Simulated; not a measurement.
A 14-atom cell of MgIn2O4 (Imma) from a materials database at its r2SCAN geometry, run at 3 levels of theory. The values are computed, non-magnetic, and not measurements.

The PBE+SOC input:
```yaml
crystal:
  lattice:
    - [-3.1200145461, 3.1793341935, 4.4227453339]
    - [3.1200145461, -3.1793341935, 4.4227453339]
    - [3.1200145461, 3.1793341935, -4.4227453339]
  atoms:
    - { symbol: Mg, position: [0.5, 0.5, 0.5] }
    - { symbol: Mg, position: [0.5, 0.0, 0.0] }
    - { symbol: In, position: [0.8808679211, 0.1308679211, 0.75] }
    - { symbol: In, position: [0.1191320789, 0.8691320789, 0.25] }
    - { symbol: In, position: [0.0, 0.5, 0.5] }
    - { symbol: In, position: [0.5, 0.5, 0.0] }
    - { symbol: O, position: [0.2669602073, 0.7427911375, 0.5241690698] }
    - { symbol: O, position: [0.7186220677, 0.7427911375, 0.9758309302] }
    - { symbol: O, position: [0.261903045, 0.276173261, 0.514270216] }
    - { symbol: O, position: [0.738096955, 0.252367171, 0.014270216] }
    - { symbol: O, position: [0.261903045, 0.747632829, 0.985729784] }
    - { symbol: O, position: [0.738096955, 0.723826739, 0.485729784] }
    - { symbol: O, position: [0.2813779323, 0.2572088625, 0.0241690698] }
    - { symbol: O, position: [0.7330397927, 0.2572088625, 0.4758309302] }
kpoints:
  mp_grid: { grid: [6, 6, 6] }
  band_path:
    path:
      - [0.0, 0.0, 0.0]
      - [0.5, 0.5, -0.5]
      - [0.3744140364, 0.6255859636, -0.3744140364]
      - [-0.3744140364, 0.3744140364, 0.3744140364]
      - [0.3791898829, -0.3791898829, 0.3791898829]
      - [0.6208101171, 0.3791898829, -0.3791898829]
      - [0.0, 0.5, 0.0]
      - [0.25, 0.25, 0.25]
      - [0.5, 0.0, 0.0]
    npoints: 1
hamiltonian:
  xc: pbe
scf:
  occupations: { method: fixed }
  n_extra_bands: 14
magnetization:
  noncollinear: true
  spin_orbit: true
output:
  forces: true
  stress: true
  eigenvalues: true
```

Main results, then, where recorded, the levels near the gap in eV from the Fermi energy (columns number the bands from 0), one row a point of the path (Γ, X, F₂, Σ₀, Y₀, U₀, R, W, S):
```
Crystal: 14 atoms, lattice volume = 175.487 Å³
Symmetry: 8 space group operations + 8 with time reversal
Magnetic group: BNS 74.555 (UNI 653)
```
```
Basis set: ecut = 420 eV, 3447 PW (Γ)
k-points: 46 of 216
SCF 1 converged in 10 iterations: F = -30792.404379 eV  dr2 = 1.29e-8
Free energy (F): -30792.404379 eV
Fermi energy:    7.925580 eV
--- Forces (eV/Å), atoms counted from 1 ---
  atom   1  Mg      0.00000      0.00000      0.00000
  atom   2  Mg      0.00000      0.00000      0.00000
  atom   3  In      0.00000      0.00000      0.06703
  atom   4  In      0.00000      0.00000    -0.06703
  atom   5  In      0.00000      0.00000      0.00000
  atom   6  In      0.00000      0.00000      0.00000
  atom   7  O       0.00000      0.12372      0.09051
  atom   8  O       0.00000    -0.12372      0.09051
  atom   9  O     -0.09806      0.00000      0.10078
  atom  10  O     -0.09806      0.00000    -0.10078
  atom  11  O       0.09806      0.00000      0.10078
  atom  12  O       0.09806      0.00000    -0.10078
  atom  13  O       0.00000      0.12372    -0.09051
  atom  14  O       0.00000    -0.12372    -0.09051
--- Stress (GPa, compression-positive) ---
        5.306814       0.000000       0.000000
        0.000000       5.577237       0.000000
        0.000000       0.000000       5.453620
  P = ⅓ Tr σ = 5.4459 GPa (54.459 kbar)
```

With PBE+SOC the gap is 1.49 eV and direct, at Γ.

r2SCAN. Against the first input these blocks differ (the band path and keys that only write files left aside):
```yaml
hamiltonian:
  xc: r2scan
scf:
  occupations: { method: fixed }
  n_extra_bands: 7
```
(magnetization left out)

```
Basis set: ecut = 500 eV, 4497 PW (Γ)
k-points: 46 of 216
SCF 1 converged in 8 iterations: F = -30857.894816 eV  dr2 = 2.61e-8
Free energy (F): -30857.894816 eV
Fermi energy:    7.532508 eV
--- Forces (eV/Å), atoms counted from 1 ---
  atom   1  Mg      0.00000      0.00000      0.00000
  atom   2  Mg      0.00000      0.00000      0.00000
  atom   3  In      0.00000      0.00000      0.00096
  atom   4  In      0.00000      0.00000    -0.00096
  atom   5  In      0.00000      0.00000      0.00000
  atom   6  In      0.00000      0.00000      0.00000
  atom   7  O       0.00000    -0.00267      0.00159
  atom   8  O       0.00000      0.00267      0.00159
  atom   9  O       0.00032      0.00000    -0.00061
  atom  10  O       0.00032      0.00000      0.00061
  atom  11  O     -0.00032      0.00000    -0.00061
  atom  12  O     -0.00032      0.00000      0.00061
  atom  13  O       0.00000    -0.00267    -0.00159
  atom  14  O       0.00000      0.00267    -0.00159
--- Stress (GPa, compression-positive) ---
        0.048821       0.000000       0.000000
        0.000000      -0.023880       0.000000
        0.000000       0.000000       0.006043
  P = ⅓ Tr σ = 0.0103 GPa (0.103 kbar)
```
```tsv
band_56	band_57	band_58	band_59	band_60	band_61	band_62
-0.284	-0.223	-0.052	0.000	2.014	5.078	6.146
-0.533	-0.515	-0.381	-0.215	4.871	5.258	6.719
-0.640	-0.598	-0.470	-0.168	4.976	5.252	5.845
-0.640	-0.598	-0.470	-0.168	4.976	5.252	5.845
-0.578	-0.496	-0.408	-0.286	4.850	5.382	6.801
-0.578	-0.496	-0.408	-0.286	4.850	5.382	6.801
-0.597	-0.416	-0.133	-0.100	4.433	4.495	6.573
-0.700	-0.700	-0.260	-0.260	5.141	5.141	6.588
-0.420	-0.321	-0.278	-0.148	4.304	4.800	6.694
```

r2SCAN gives a direct gap of 2.01 eV at Γ. The mean stress is close to zero (0.01 GPa).

HSE06. Against the first input these blocks differ (the band path and keys that only write files left aside):
```yaml
kpoints:
  mp_grid: { grid: [4, 4, 4] }
hamiltonian:
  xc: hse06
scf:
  occupations: { method: fixed }
  n_extra_bands: 7
```
(magnetization left out)

```
Basis set: ecut = 420 eV, 3447 PW (Γ)
k-points: 18 of 64
SCF 1 stopped early in 4 iterations: F = -30784.676853 eV  dr2 = 2.32e-5
Exchange kernel: α = 0.2500, screened, ω = 0.2079 Å⁻¹, Wigner–Seitz truncation, v(0) = 1046.7845 eV·Å³, q-mesh 4×4×4
SCF 2 stopped early in 7 iterations: F = -30799.633373 eV  dr2 = 3.98e-6
hybrid outer 1: dexx = +5.660e-2 eV, tail = 1.57e-4 eV
SCF 3 converged in 5 iterations: F = -30799.631840 eV  dr2 = 4.94e-9
hybrid outer 2: dexx = +1.653e-6 eV, tail = 4.67e-8 eV, Δε = 3.01e-3 eV, ΔF = 6.28e-3 eV/Å
Free energy (F): -30799.631839 eV
Fermi energy:    6.785417 eV
--- Forces (eV/Å), atoms counted from 1 ---
  atom   1  Mg      0.00000      0.00000      0.00000
  atom   2  Mg      0.00000      0.00000      0.00000
  atom   3  In      0.00000      0.00000    -0.03022
  atom   4  In      0.00000      0.00000      0.03022
  atom   5  In      0.00000      0.00000      0.00000
  atom   6  In      0.00000      0.00000      0.00000
  atom   7  O       0.00000    -0.15256    -0.01424
  atom   8  O       0.00000      0.15256    -0.01424
  atom   9  O       0.01121      0.00000    -0.10563
  atom  10  O       0.01121      0.00000      0.10563
  atom  11  O     -0.01121      0.00000    -0.10563
  atom  12  O     -0.01121      0.00000      0.10563
  atom  13  O       0.00000    -0.15256      0.01424
  atom  14  O       0.00000      0.15256      0.01424
--- Stress (GPa, compression-positive) ---
       -0.537796       0.000000       0.000000
        0.000000      -0.899154       0.000000
        0.000000       0.000000      -0.782257
  P = ⅓ Tr σ = -0.7397 GPa (-7.397 kbar)
```
```tsv
band_56	band_57	band_58	band_59	band_60	band_61	band_62
-0.305	-0.265	-0.049	0.000	2.970	6.139	7.177
-0.566	-0.526	-0.477	-0.231	5.985	6.366	7.902
-0.743	-0.702	-0.508	-0.173	6.092	6.387	6.913
-0.743	-0.702	-0.508	-0.173	6.092	6.387	6.913
-0.624	-0.604	-0.432	-0.338	5.973	6.502	7.970
-0.624	-0.604	-0.432	-0.338	5.973	6.502	7.970
-0.633	-0.441	-0.143	-0.106	5.512	5.535	7.734
-0.758	-0.758	-0.273	-0.273	6.273	6.273	7.681
-0.402	-0.381	-0.333	-0.163	5.379	5.840	7.848
```

HSE06 gives a direct gap of 2.97 eV at Γ. The mean pressure at these positions is -0.7 GPa, compression counted positive. The stress of a hybrid is loosely converged here.

Small level splittings and stresses of the hybrids carry the error of their coarser meshes.

Totals of different functionals, or with and without spin-orbit coupling, can't be compared.

Only the levels marked +SOC include spin-orbit coupling.

Cost: 6 timed runs behind this (inputs of 14 atoms) took 8.3 s to 2 min of wall time each (median 19 s), on one NVIDIA H100 GPU, with 2 threads of AMD EPYC 7R13 (Zen 3). For example: r2SCAN single point, 8.3 s; PBE relaxation, 18 s; PBE band structure, 20 s; r2SCAN relaxation, 42 s; HSE06 single point, 2 min. This isn't a like-for-like benchmark. The hosts were shared, and the program was a development build.
